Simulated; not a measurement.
A run of the program:

input.yaml

```yaml
crystal:
  lattice:
    - [3.196, 0.0, 0.0]
    - [0.0, 3.196, 0.0]
    - [0.0, 0.0, 3.196]
  atoms:
    - { symbol: In, position: [0.5, 0.5, 0.5] }
    - { symbol: Rh, position: [0.0, 0.0, 0.0] }
kpoints:
  mp_grid: { grid: [8, 8, 8] }
scf:
  occupations: { method: fermi_dirac, width: 0.05 }
hamiltonian:
  xc: pbe
  pseudopotentials: { kind: all_electron, lapw: { basis_error: 0.001 } }
output:
  forces: true
  stress: true
  eigenvalues: true
  populations: true
```

Potentials or basis: all-electron LAPW, scalar-relativistic.

Run with:

```sh
$ dft run input.yaml --threads 1 --pin off --max-ram 3072MiB --backend cpu --events-out ev --progress --plain --runs-dir out
```

Hardware: 1 thread of Intel(R) Xeon(R) Platinum 8488C (Sapphire Rapids) (shared host).

Estimate the wall time of this run.

It took 9.8 s on 1 thread of Intel(R) Xeon(R) Platinum 8488C (Sapphire Rapids), on a shared host, peak memory 0.38 GiB. Counts: scf iterations 9, plane waves 305, k points 35, bands 29.
